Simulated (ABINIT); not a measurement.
Runs of ABINIT 10.8.3 (patched build) on TiAu. The structure is orthorhombic, space group Pmma (No. 51). The conventional cell has a = 4.615 Å, b = 2.955 Å, c = 4.948 Å, α = 90.00°, β = 90.00°, γ = 90.00°. Au (site symmetry mm2) is surrounded by 8 Ti at 2.83 to 2.90 Å and 4 Au at 2.89 to 2.96 Å. Around Ti (site symmetry mm2) lie 8 Au at 2.83 to 2.90 Å and 4 Ti at 2.91 to 2.96 Å. The cell is a database's computed one.

```csv
level,potentials or basis,k mesh,cutoff (eV),fine-grid cutoff,mesh quality,gap on the mesh (eV),pressure (GPa),largest force (eV/Å)
LDA,JTH PAW LDA v2.0,2 × 4 × 2,680,1278.94 eV,coarse,none,-10.0,0.52
PBEsol,JTH PAW PBE v2.0,5 × 7 × 5,544,1088.46 eV,not flagged,none,-5.5,0.35
LDA,JTH PAW LDA v2.0,4 × 5 × 4,680,1278.94 eV,coarse,none,-9.7,0.36
LDA,JTH PAW LDA v2.0,5 × 7 × 5,680,1278.94 eV,not flagged,none,(b),0.36
PBEsol,JTH PAW PBE v2.0,4 × 5 × 4,544,1088.46 eV,coarse,none,-5.3,0.35
PBEsol,JTH PAW PBE v2.0,2 × 4 × 2,544,1088.46 eV,coarse,none,(a),(c)
```

Alike in all rows: task single point; no spin polarisation; cell as given; smearing fermi-dirac 0.05 eV.

Task: Fill in the values left out.

Result: (a) -5.7; (b) -9.9; (c) 0.54.

Caveats: some runs use coarse meshes; the PAW data sets were made with another functional, which shifts forces and pressure a little (some runs).

A k mesh can miss the band edges, and the runs leave out spin-orbit coupling on Au.

A gap of «none» marks a metal or a gap under the smearing width.

Runs at the PBE level aren't shown here.

Wall times with 4 atoms in the input: PBEsol single point (3 runs), 68 s to 2.6 min each; LDA single point (3 runs), 70 s to 4.3 min each. They ran on one thread of Arm Neoverse V1. Launch command: `abinit run.abi > log 2>&1`. Each time covers all that its run computed. The hosts were shared with other jobs.
